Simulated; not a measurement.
# Ti3In (Fm-3m): a series of runs, part 2 of 2

**3. Phonons, PBEsol**

Input file input.yaml:

```yaml
crystal:
  lattice:
    - [0.0, 3.321058, 3.321058]
    - [3.321058, 0.0, 3.321058]
    - [3.321058, 3.321058, 0.0]
  atoms:
    - { symbol: In, position: [0.5, 0.5, 0.5] }
    - { symbol: Ti, position: [0.25, 0.25, 0.25] }
    - { symbol: Ti, position: [0.0, 0.0, 0.0] }
    - { symbol: Ti, position: [0.75, 0.75, 0.75] }
hamiltonian:
  xc: pbesol
  pseudopotentials: { kind: paw }
kpoints:
  mp_grid: { grid: [6, 6, 6] }
scf:
  occupations: { method: fermi_dirac, width: 0.05 }
phonons:
  method: dfpt
```

Potentials or basis: built-in PAW.

Command:

```sh
$ dft run input.yaml --threads 2 --pin off --max-ram 5632MiB --backend cpu --events-out ev --progress --plain --runs-dir out
```

Log:

```text
Warning: RAYON_NUM_THREADS=2 ignored (pool sized by the plan → 2); use --threads N
zone centre: on kpoints.mp_grid the ground state, and the responses unless they are solved on pairs of k-points, stand on 30 of the mesh's 216 k-points, reduced under 8 symmetry operations, with k and −k counted as one. Each operation leaves every solved displacement unchanged or reverses it
Engine: dft, aarch64-unknown-linux-gnu
Pseudopotentials: kind: paw
Pseudopotential: In, paw, valence charge 13, recommended cutoff 420 eV (normal), In.paw
Pseudopotential: Ti, paw, valence charge 12, recommended cutoff 420 eV (normal), Ti.paw
Functional definition: PBEsol
  exchange = pbesol_x
  correlation = pbesol_c
Crystal: 4 atoms, lattice volume = 73.259 Å³
Basis set: ecut = 420 eV, 1459 PW (Γ), exchange–correlation on 64×64×64 points (8 copies of the dense FFT grid, shifted against one another)
Bands: 30, of which v1, the nominal top of the filled ones, is band 25 counted from 1 (24 counted from 0)
Symmetry: 48 space group operations
k-points: 30 of 216 (irreducible under 8 space group operations, time reversal used)
Non-local potential: In, projectors of the file, l = 0: 2, l = 1: 2, l = 2: 2, l = 3: 2
Non-local potential: Ti, projectors of the file, l = 0: 3, l = 1: 2, l = 2: 3, l = 3: 1
PAW form: soft (Blöchl's): semilocal exchange-correlation on the pseudo side does not see the compensation charge
PAW frozen core: In, regenerated for the run's functional, and the local potential with it (the file was generated under x = pbe(κ = 0.804, μ = 0.2195149727645171), c = pbe(β = 0.06672455060314922))
PAW frozen core: Ti, regenerated for the run's functional, and the local potential with it (the file was generated under x = pbe(κ = 0.804, μ = 0.2195149727645171), c = pbe(β = 0.06672455060314922))
PAW one-centre angular grid: In, 590 points (default); XC on 64 Gauss nodes
PAW one-centre angular grid: Ti, 590 points (default); XC on 64 Gauss nodes
Initial density: superposition of atomic densities (neutral atoms: chi_scale 0, normalization atom), corrected by the library's trained network
Initial wavefunctions: pseudopotential atomic-orbital guess
Functional: x = pbesol(κ = 0.804, μ = 0.12345679012345678), c = pbesol(β = 0.046)
SCF iter   1: F=—  HF=-12947.295527 eV  |F-HF|=—  |Δ(HF+E_count)|=         —  Δρ=7.29e-3  dr2=4.43e-2  ethr=1.77e-3  ⟨swp⟩=4.8  Hψ=3669  notcnv=0
preconditioner: auto → Kerker (q_TF=auto, 2.551 Å⁻¹)  [metal: Δε(μ)=0.042 eV  Ē_g=7.946 eV  σ=0.050 eV  W_gap=0.20  n_scr=14 (ndim 8)  ℏωp=21.7 eV  f_vac=0.000  D(μ)=8.96/eV (n_scr^D=136)]
SCF iter   2: F=—  HF=-12947.285515 eV  |F-HF|=—  |Δ(HF+E_count)|=   1.00e-2  Δρ=2.27e-3  dr2=5.04e-3  ethr=9.05e-5  ⟨swp⟩=2.1  Hψ=1488  notcnv=0
SCF iter   3: F=—  HF=-12947.284366 eV  |F-HF|=—  |Δ(HF+E_count)|=   1.15e-3  Δρ=6.59e-4  dr2=5.40e-4  ethr=1.03e-5  ⟨swp⟩=2.0  Hψ=1129  notcnv=0
SCF iter   4: F=—  HF=-12947.284258 eV  |F-HF|=—  |Δ(HF+E_count)|=   1.08e-4  Δρ=1.51e-4  dr2=2.47e-5  ethr=1.10e-6  ⟨swp⟩=2.0  Hψ=1117  notcnv=0
SCF iter   5: F=—  HF=-12947.284249 eV  |F-HF|=—  |Δ(HF+E_count)|=   8.86e-6  Δρ=3.14e-5  dr2=1.27e-6  ethr=5.05e-8  ⟨swp⟩=2.0  Hψ=1134  notcnv=0
SCF iter   6: F=—  HF=-12947.284249 eV  |F-HF|=—  |Δ(HF+E_count)|=   3.98e-7  Δρ=8.84e-6  dr2=2.87e-8  ethr=2.59e-9  ⟨swp⟩=2.0  Hψ=1285  notcnv=0
SCF iter   7: F=—  HF=-12947.284249 eV  |F-HF|=—  |Δ(HF+E_count)|=   4.62e-9  Δρ=1.62e-6  dr2=1.88e-9  ethr=5.87e-11  ⟨swp⟩=2.0  Hψ=1295  notcnv=0
SCF iter   8: F=—  HF=-12947.284249 eV  |F-HF|=—  |Δ(HF+E_count)|=  2.18e-11  Δρ=3.36e-7  dr2=9.84e-11  ethr=3.84e-12  ⟨swp⟩=2.2  Hψ=1196  notcnv=0
SCF iter   9: F=-12947.284249 eV  HF=-12947.284249 eV  |F-HF|=1.27e-11  |Δ(HF+E_count)|=  7.28e-12  Δρ=1.13e-7  dr2=9.77e-12  ethr=1.00e-12  ⟨swp⟩=5.7  Hψ=3664  notcnv=0
SCF 1 converged in 9 iterations: F = -12947.284249 eV  dr2 = 9.77e-12
DFPT response loops at Γ: preconditioner auto → Kerker (q_TF=auto, 2.551 Å⁻¹) (partly filled bands, converged f_vac=0.000); β = 1.00, the filter's whole step (`scf.mixing.beta` (0.50) is not read by the response loops under this deck's `scf.mixing.preconditioner`; to damp them name `kerker` or `kerker_dos`, under which they read `scf.mixing.beta`, and type it under 1.00, their step now; both keys bind the ground state too); Broyden in place of MSR1
SCF converged after 9 iterations
Free energy (F): -12947.284249 eV
Harris-Foulkes:  -12947.284249 eV  (|F-HF|=1.27e-11)
Internal energy: -12947.214292 eV  (E = F + TS)
E sigma→0 (E₀):  -12947.249271 eV
Entropy (-TS):   -0.069958 eV (-17.489 meV/atom)
Fermi energy:    13.020704 eV
--- Per-component energies (eV) ---
  E_band       = -459.152241
  E_kinetic    = 1060.509399
  E_local      = -3385.537292  (includes V_loc(G=0)·N_el)
  E_nonlocal   = 397.506688
  E_hartree    = 1374.092086
  E_xc         = -503.851337
  E_vxc        = -464.839595  (∫ρ·V_xc dr)
  E_paw        = -7151.855422  (= ΣΔE_a)
  E_vpaw       = -814.976042  (= ΣTr[D̂ρ^β])
  E_aug_tail   = 0.000352  (compensation charges beyond the density's cutoff)
  E_ewald      = -4738.732820
  E_core_change = 0.654055  (= ΣΔE_core)
  E_smearing   = -0.069958  (= −TS)
  E_closure    = 0.000000  (closes the sum)
  Σ components = -12947.284249   (vs F -12947.284249, Δ=0.00e0)
--- Band table (eV; the first three rows and the last of 30) ---
  k-point 0: bands = ["-43.4940", "-43.4562", "-43.1540", "-19.8861", "-19.8861", "-19.8861", "-19.8665", "-19.8665", "-19.8665", "-19.4909", "-19.4909", "-19.4909", "-0.8323", "-0.8323", "-0.8323", "-0.7784", "-0.7784", "5.0988", "11.3264", "11.3264", "11.3264", "11.7641", "11.7641", "13.0529", "13.0529", "13.0529", "15.2772", "15.2772", "15.2772", "15.6620"]
  k-point 1: bands = ["-43.4900", "-43.4578", "-43.1564", "-19.9157", "-19.9010", "-19.9010", "-19.8561", "-19.8561", "-19.8309", "-19.4987", "-19.4865", "-19.4865", "-0.8359", "-0.8312", "-0.8312", "-0.7748", "-0.7748", "5.3986", "10.8480", "11.2080", "11.2080", "12.0934", "12.0934", "12.8898", "12.9874", "12.9874", "14.6843", "14.9420", "14.9420", "15.6048"]
  k-point 2: bands = ["-43.4805", "-43.4624", "-43.1614", "-19.9187", "-19.9187", "-19.9176", "-19.8471", "-19.8471", "-19.8259", "-19.5052", "-19.4779", "-19.4779", "-0.8431", "-0.8292", "-0.8292", "-0.7675", "-0.7675", "6.2060", "9.6871", "11.1652", "11.1652", "12.5534", "12.5534", "12.5899", "12.9521", "12.9521", "14.1243", "14.3808", "14.3808", "15.5372"]
  k-point 29: bands = ["-43.4704", "-43.4663", "-43.1677", "-19.9964", "-19.9499", "-19.9028", "-19.8551", "-19.7915", "-19.7863", "-19.5220", "-19.4754", "-19.4593", "-0.8529", "-0.8319", "-0.8214", "-0.7783", "-0.7569", "7.3192", "9.5817", "10.5321", "10.9362", "12.1373", "12.6520", "12.6617", "13.0365", "13.4511", "13.7888", "13.8031", "14.7450", "14.8995"]
--- Phonons (Γ-DFPT): 3 representative perturbations + reference, on 30 of 216 k-points (Σ response iterations 9) ---
  k mesh reduced under 8 symmetry operations, with k and −k counted as one. Each operation leaves every solved displacement unchanged or reverses it
  ASR residual: 3.085e-4 → 0.000e0 eV/Å²; symmetrization residual: 1.266e-5 eV/Å²
  ASR residual per site (eV/Å²): 1.01e-5 3.09e-4 1.49e-4 3.09e-4
  Γ frequencies (cm⁻¹): 0.00 0.00 0.00 143.94 143.94 143.94 167.53 167.53 167.53 214.18 214.18 214.18
  non-analytic LO–TO correction: not included (Born effective charges unavailable; polar crystals: no LO–TO splitting at Γ)
```

second_order_force_constants.tsv:

```text
# format = dft-second-order-force-constants/2
# a1_ang = 0e0 3.321058e0 3.321058e0
[... 78 lines left out ...]
1	1	0	0	0	1	5.010410732601479e0	2.2351058981262e-30	-1.2161605622157268e-30	2.235105898126201e-30	5.010410732601478e0	5.4891571321628736e-30	-1.2161605622157268e-30	5.4891571321628736e-30	5.010410732601478e0
[... 8 lines left out ...]
3	2	0	0	0	2	-1.4298699081499866e0	-5.222094846541177e-30	-4.979684464207637e-30	-1.0230539864584993e-30	-1.4298699081499866e0	3.5416567723985e-30	-4.61812321598134e-30	5.727458863948387e-30	-1.4298699081499866e0
3	3	0	0	0	3	5.010410732601478e0	2.9089245880024814e-30	3.254051234036674e-30	2.9089245880024803e-30	5.010410732601478e0	-1.183291357831517e-30	3.254051234036674e-30	-1.183291357831517e-30	5.010410732601478e0
```

Wall time 17 s (2 threads of Arm Neoverse V2, shared host); peak memory 0.6 GiB.

Results:

| Property | Result |
| --- | --- |
| Free energy | -12947.2842 eV |
| Band gap on the k mesh | none (metal or under the smearing width) |
| Highest phonon frequency at Γ | 214 cm⁻¹ |

Phonon frequencies in cm⁻¹ (negative: imaginary):
```csv
q point,frequencies
"(0.000, 0.000, 0.000)",0 0 0 144 144 144 168 168 168 214 214 214
```

Caveat: the PAW data sets come from PBE, with cores solved anew for the run's functional, which leaves a small shift of forces and pressure.

**4. Elastic constants, PBEsol**

input.yaml: that of step 3 with these lines changed.

```diff
@@ -17,3 +17,7 @@
   occupations: { method: fermi_dirac, width: 0.05 }
-phonons:
-  method: dfpt
+output:
+  forces: true
+  stress: true
+elastic:
+  mode: clamped_ion
+  stencil: two_point
```

Potentials or basis: built-in PAW.

Command:

```sh
$ dft run input.yaml --threads 2 --pin off --max-ram 5632MiB --backend cpu --events-out ev --progress --plain --runs-dir out
```

Log:

```text
Warning: RAYON_NUM_THREADS=2 ignored (pool sized by the plan → 2); use --threads N
[... 7 set-up lines as earlier in the session ...]
Crystal: 4 atoms, lattice volume = 73.259 Å³
Basis set: ecut = 420 eV, 1459 PW (Γ), exchange–correlation on 64×64×64 points (8 copies of the dense FFT grid, shifted against one another)
Bands: 30, of which v1, the nominal top of the filled ones, is band 25 counted from 1 (24 counted from 0)
[... 1 set-up line as earlier in the session ...]
Space group: Fm-3m (ITA 225), of the structure as read, at distance tolerance 4.2e-5 Å
k-points: 16 of 216
[... 1 set-up line as earlier in the session ...]
[... 113 lines left out ...]
  dense FFT box of the reference and of every strained cell: 32×32×32
  strains applied: 11, 23; error gains: componentwise 1.00 (the most a stress slope's error grows in a printed constant), spectral 1.73 (1 for all six strains in a standard setting)
  C = ∂σ_k/∂η_j (tension-positive GPa; Voigt order 11 22 33 23 13 12):
        96.750     92.525     92.525      0.000     -0.000      0.000
        92.525     96.750     92.525      0.000      0.000     -0.000
        92.525     92.525     96.750      0.000     -0.000     -0.000
         0.000     -0.000     -0.000     71.127      0.000     -0.000
         0.000     -0.000     -0.000     -0.000     71.127      0.000
        -0.000      0.000     -0.000     -0.000     -0.000     71.127
  reference stress σ⁰ (GPa):      5.356      5.356      5.356      0.000     -0.000     -0.000
  C* (energy form; C + prestress term) asymmetry max|C*_kj − C*_jk| = 1.421e-14 GPa — a small one proves nothing (zero by symmetry where the batch's group is 432, −43m or m−3m); a large one is finite-difference/SCF noise where every solve meets its electron count
  moduli (Voigt/Reuss/Hill, GPa): K = 93.93/93.93/93.93   G = 43.52/5.06/24.29   E = 67.08   ν = 0.381
  mechanically stable: yes (min eigenvalue of sym C = 4.22 GPa)
  strain η (Voigt 11):  stress-route row diagonal C_11 = 96.75 GPa, energy-path curvature d²(F+E_count+ΔE)/dδ²/Ω₀ = 96.77 GPa
         δ    σ_11 (GPa)             F (eV)   n_scf  n_hpsi   n_pw
    -2.000e-3       5.1613      -12947.2890647       9   17362   1452
     2.000e-3       5.5483      -12947.2792688       6   12386   1459
  strain η (Voigt 23):  stress-route row diagonal C_44 = 71.13 GPa, energy-path curvature d²(F+E_count+ΔE)/dδ²/Ω₀ = 68.47 GPa
         δ    σ_23 (GPa)             F (eV)   n_scf  n_hpsi   n_pw
    -2.000e-3      -0.1423      -12947.2841970       8   24568   1458
     2.000e-3       0.1423      -12947.2841970       6   19248   1458
```

elastic.tsv:

```text
# convention: tension-positive GPa; Voigt order 11 22 33 23 13 12; engineering shear strains; stresses and constants hold the Pulay correction, whose part of sigma0, of c and of each member's stress the lines and columns named pulay_correction_..._gpa give (of c_energy it is that of c and, on the columns of strains 1 to 3, that of sigma0; of a layer's constants it is that of c in the plane, times a tenth of its plane spacing in ang); where a line pulay_correction_withheld stands none holds it
[... 15 lines left out ...]
6	-5.4509854551e-31	9.3952887180e-31	-1.7516230804e-46	-4.8666766229e-47	-1.9721522631e-31	7.1126558527e1	-8.6854169364e-18	-8.6854169364e-18	-8.6854169364e-18	-4.8666766229e-47	-1.9721522631e-31	7.1126558527e1	-4.8148307785e-34	-7.7037197775e-34	3.8518598888e-34	-1.9211252543e-50	-3.8422505086e-50	2.8077277046e-2
```

elastic_members.tsv:

```text
[... 18 lines left out ...]
3	2.0000000000e-3	5.3561468248e0	5.3565132075e0	5.3565132075e0	1.4225305875e-1	-8.6854169364e-17	-1.0422500324e-16	-1.2947284197e4	-1.2947249220e4	6	19248	1458	nan	nan	0.0000000000e0	-2.2761080836e-2	-2.2661666356e-2	-2.2661666356e-2	5.6154529448e-5	5.9372967339e-20	-8.4818524770e-20	8.7523420541e-6	0.0000000000e0
```

Run time: 13 s. Hardware: 2 threads of Arm Neoverse V2, shared host; peak memory 0.42 GiB.

What came out:

```yaml
Free_energy: -12947.2842 eV
Pressure: -5.4 GPa
Band_gap_on_the_k_mesh: none (metal or under the smearing width)
Clamped-ion_elastic_constants_C11_C12_C44: 97, 93, 71 GPa
Voigt_bulk_modulus: 94 GPa
```

Elastic tensor in Voigt notation (GPa, ions clamped, in the Cartesian axes of the cell as first typed):
```
97 93 93  0  0  0
93 97 93  0  0  0
93 93 97  0  0  0
 0  0  0 71  0  0
 0  0  0  0 71  0
 0  0  0  0  0 71
```

Caveat: the cell is more than 3 GPa from zero pressure, which shifts response properties; elastic constants of metals need much finer meshes, so these are rough; the PAW data sets come from PBE, with cores solved anew for the run's functional, which leaves a small shift of forces and pressure.

**5. Summary**

| task | spin | k mesh | points for each segment of the path | atoms under strain | gap on the mesh (eV) | pressure (GPa) |
| --- | --- | --- | --- | --- | --- | --- |
| band structure | SOC, no magnetisation | 7 × 7 × 7 | 14 | - | none | -5.4 |
| phonons | off | 6 × 6 × 6 | - | - | none | - |
| elastic constants | off | 6 × 6 × 6 | - | clamped | none | -5.4 |

Alike in all rows: level PBEsol; potentials or basis built-in PAW; cell as given; cutoff (eV) 420; smearing fermi-dirac 0.05 eV.

Caveats: the PAW data sets come from PBE, with cores solved anew for the run's functional, which leaves a small shift of forces and pressure; the cell is more than 3 GPa from zero pressure, which shifts response properties (some runs); elastic constants of metals need much finer meshes, so these are rough (some runs).

Total energies depend on the potentials used, so only differences within one code and one set of settings carry meaning.
